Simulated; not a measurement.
BiTe3:

```
Bi Te
1.0
     2.15840    1.24615    8.29153
    -2.15840    1.24615    8.29153
     0.00000   -2.49230    8.29153
Bi Te
1 3
Direct
  0.60743 0.60743 0.60743
  0.19482 0.19482 0.19482
  0.02272 0.02272 0.02272
  0.77652 0.77652 0.77652
```

The cell comes from a database or a generator and needn't be the stable form of this composition.

Program: an electronic-structure code. Alike in all runs: potentials or basis built-in PAW; no spin polarisation; cell as given; k mesh 4 × 4 × 4; smearing fermi-dirac 0.05 eV; the mesh is coarse, so values aren't converged. Hardware: 2 threads of Intel(R) Xeon(R) Platinum 8375C CPU @ 2.90GHz (Ice Lake), on a shared host.

**Question.** Order these runs on this cell by their wall time, lowest first.
A. task band structure; level HSE06; cutoff (eV) 420; points for each segment of the path 4
B. task band structure; level RPBE; cutoff (eV) 420; points for each segment of the path 14
C. task single point; level r2SCAN0; cutoff (eV) 500

**Answer.** B (14 s), C (150 s), A (570 s).

Caveats: all runs use coarse meshes.

Not every run made on this cell is shown here.
